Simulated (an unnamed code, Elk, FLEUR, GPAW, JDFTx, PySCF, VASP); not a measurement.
# Si: programs and potentials compared

```
Si
1.0
     0.00000    2.72185    2.72185
     2.72185    0.00000    2.72185
     2.72185    2.72185    0.00000
Si
2
Cartesian
  2.7219 2.7219 2.7219
  4.0828 4.0828 4.0828
```

Alike in all runs: task equation of state; functional PBEsol; k mesh 8 × 8 × 8; occupations fermi-dirac, width 0.05 eV; no spin polarisation; no spin-orbit coupling.

```tsv
program and potentials	plane-wave cutoff (eV)	notes	equilibrium volume (Å³/atom)	bulk modulus (GPa)
JDFTx, PseudoDojo-SR-PBEsol-0.4.1-standard with smoothed tails	490	-	20.03	93.4
PySCF, DZVP-MOLOPT-SR/GTH-PBE (potentials made for PBE)	-	atomic basis; potentials made for PBE	20.26	92.1
FLEUR, all-electron, FLAPW	-	-	20.04	93.7
GPAW, PAW data sets generated for this functional	600	-	20.11	93.8
unnamed code, all-electron LAPW, scalar-relativistic	-	-	20.04	93.6
Elk, all-electron APW+lo, large basis	-	-	?	?
VASP, PBE PAW files Si, 520 eV	520	potentials made for PBE	20.08	93.8
```

Q: Estimate from the other rows what the run with Elk, all-electron APW+lo, large basis gave.

A: Equilibrium volume 20.05 Å³/atom; bulk modulus 93.6 GPa. The other rows, which needn't bracket it: equilibrium volume 20.03 to 20.26; bulk modulus 92.1 to 93.8.

The unnamed code was a development build.
